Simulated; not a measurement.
LiPb, 2 atoms in the cell. The structure is trigonal, space group R-3m (No. 166). The conventional cell has a = 4.987 Å, b = 4.987 Å, c = 6.188 Å, α = 90.00°, β = 90.00°, γ = 120.00°. Pb (site symmetry -3m) is surrounded by 8 Li at 3.06 to 3.09 Å. Around Li (site symmetry -3m) lie 8 Pb at 3.06 to 3.09 Å. 

- Program: an electronic-structure code
- Task: relaxation of cell and atoms
- Functional: PBEsol
- Potentials or basis: built-in PAW
- Cutoff: 420 eV (not typed: the program's choice for these potentials)
- k mesh: 6 × 6 × 6
- Occupations: fermi-dirac, width 0.05 eV
- Spin: no spin polarisation

Potentials or basis: built-in PAW.

Command:

```sh
$ dft run input.yaml --threads 2 --pin off --max-ram 5632MiB --backend cpu --events-out ev --progress --plain --runs-dir out
```

Hardware: 2 threads of Arm Neoverse V1 (shared host).

Q: Estimate the wall time of this run.

A: It took 3.9 s on 2 threads of Arm Neoverse V1 (shared host), peak memory 0.37 GiB. Counts: scf iterations 22, plane waves 847, k points 32, bands 13, ion steps 5.
